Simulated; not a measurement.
**Sensitivity of the gradients in Be₃N₂ to the input**

Cell: a COD entry, its atoms then relaxed with PBE in this cell.

```cif
data_Be3N2
_symmetry_space_group_name_H-M 'Ia-3'
_symmetry_Int_Tables_number 206
_cell_length_a 8.1452
_cell_length_b 8.1452
_cell_length_c 8.1452
_cell_angle_alpha 90.000
_cell_angle_beta 90.000
_cell_angle_gamma 90.000
loop_
_atom_site_label
_atom_site_type_symbol
_atom_site_symmetry_multiplicity
_atom_site_Wyckoff_symbol
_atom_site_fract_x
_atom_site_fract_y
_atom_site_fract_z
Be Be 48 e 0.3862 0.1455 0.3800
N25 N 24 d 0.4790 0.5000 0.7500
N37 N 8 b 0.2500 0.2500 0.2500
```

One atom of each set is listed; the run and its k-mesh use a cell of 40 atoms with edges of 7.05, 7.05, 7.05 Å.

Reference run. Method: Kohn–Sham DFT, PBE, plane waves and PAW, scalar-relativistic, 420 eV cutoff, Γ-centred 5×5×5 k-points, Fermi–Dirac smearing 0.02 eV.

Problem. The input is changed as follows: `scf.occupations.width`: 0.02 → not typed; `scf.occupations.method`: fermi_dirac → tetrahedron. What happens to V_zz (10²¹ V/m²) and η?

Solution. 

```
site  V_zz reference  η reference  V_zz changed  η changed
  Be            0.27         0.96          0.27       0.96
 N25            0.61         0.37          0.61       0.37
 N37           -1.26         0.00         -1.26       0.00
```

All printed values agree. The gap of 3.3 eV is far wider than the smearing, so the levels stay full or empty whatever the smearing's form; with a small gap this would fail. New warnings: band table not solved further, tetrahedron derivatives may miss energy slope.

Timing: of two timed runs behind this (inputs of 40 atoms), the shorter took 33 s of wall time and the longer 80 s, on one thread of Arm Neoverse V1. Launch command: `dft run input.yaml --threads 1 --pin off --max-ram 3072MiB --backend cpu --events-out ev --progress --plain --runs-dir out`. The hosts were shared, so the times are rough. The program was a development build.
